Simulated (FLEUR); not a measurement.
# HgSe (F-43m) in FLEUR: further runs, part 2 of 2

FLEUR MaX-R8.1 (later development tree).

## (4) Equation of state, PBEsol, 26.94 Å³/atom (volume scaled by 0.96)

Changes to inp.xml since step 3:

```diff
@@ -24,3 +24,3 @@
       <xi:include xmlns:xi="http://www.w3.org/2001/XInclude" href="sym.xml"> </xi:include>
-      <bulkLattice scale="0.9795861087">
+      <bulkLattice scale="0.9864848297">
          <bravaisMatrix>
```

Command:

```bash
$ inpgen -f crystal.txt -profile fastHighL
$ # inp.xml edited to the form shown
$ fleur_MPI
```

It converged, with:

```yaml
Free_energy: -600965.0872 eV
Band_gap_on_the_k_mesh: none (metal or under the smearing width)
Valence_electrons_inside_the_program's_atomic_spheres: Hg 17.42; Se 14.00 (radii Hg 2.23, Se 2.23 bohr)
```

## (5) Equation of state, PBEsol, 28.07 Å³/atom

Changes to inp.xml since step 4:

```diff
@@ -24,3 +24,3 @@
       <xi:include xmlns:xi="http://www.w3.org/2001/XInclude" href="sym.xml"> </xi:include>
-      <bulkLattice scale="0.9864848297">
+      <bulkLattice scale="1.0000000000">
          <bravaisMatrix>
```

Command:

```bash
$ inpgen -f crystal.txt -profile fastHighL
$ # inp.xml edited to the form shown
$ fleur_MPI
```

It converged, with:

```yaml
Free_energy: -600965.1269 eV
Band_gap_on_the_k_mesh: none (metal or under the smearing width)
Valence_electrons_inside_the_program's_atomic_spheres: Hg 17.40; Se 13.97 (radii Hg 2.23, Se 2.23 bohr)
```

## (6) Equation of state, PBEsol, 29.19 Å³/atom (volume scaled by 1.04)

Changes to inp.xml since step 5:

```diff
@@ -24,3 +24,3 @@
       <xi:include xmlns:xi="http://www.w3.org/2001/XInclude" href="sym.xml"> </xi:include>
-      <bulkLattice scale="1.0000000000">
+      <bulkLattice scale="1.0131594038">
          <bravaisMatrix>
```

Potentials or basis: all-electron, FLAPW.

Command:

```bash
$ inpgen -f crystal.txt -profile fastHighL
$ # inp.xml edited to the form shown
$ fleur_MPI
```

Results (log left out):

```
Free energy                                           : -600965.1328 eV
Band gap on the k mesh                                : none (metal or under the smearing width)
Valence electrons inside the program's atomic spheres : Hg 17.38; Se 13.94 (radii Hg 2.23, Se 2.23 bohr)
```

## (7) Equation of state, PBEsol, 29.75 Å³/atom (volume scaled by 1.06)

Changes to inp.xml since step 6:

```diff
@@ -24,3 +24,3 @@
       <xi:include xmlns:xi="http://www.w3.org/2001/XInclude" href="sym.xml"> </xi:include>
-      <bulkLattice scale="1.0131594038">
+      <bulkLattice scale="1.0196128224">
          <bravaisMatrix>
```

Command:

```bash
$ inpgen -f crystal.txt -profile fastHighL
$ # inp.xml edited to the form shown
$ fleur_MPI
```

Results (log left out):

| Property | Result |
| --- | --- |
| Free energy | -600965.1260 eV |
| Band gap on the k mesh | none (metal or under the smearing width) |
| Valence electrons inside the program's atomic spheres | Hg 17.38; Se 13.93 (radii Hg 2.23, Se 2.23 bohr) |

## (8) Equation of state, PBEsol

No new run: the results of the series are fitted here.

Results:

| Quantity | Value |
| --- | --- |
| Equilibrium volume | 28.86 Å³/atom |
| Bulk modulus | 51 GPa |
| Pressure derivative of the bulk modulus | 5.5 (rough: it moves with the points fitted) |

Energy against volume, from the lowest point:
```csv
volume (Å³/atom),energy (meV/atom)
26.383,40.25
26.944,22.79
28.067,2.95
29.189,0.00
29.751,3.41
```

The run has no spin-orbit coupling, so splittings on Hg are missing.

## (9) Against experiment

Step 8. Measured bulk modulus of HgSe: 51.6 GPa (quoted in “The pseudo-binary mercury chalcogenide alloy HgSe0.7S0.3 at high pressure: a mechanism of the zinc blende/cinnabar reconstructive phase transition”, 2002, arxiv:cond-mat/0209548). This calculation gives 51 GPa (-1.5 %). The fit is for a static lattice scaled at fixed shape and fixed fractional positions.
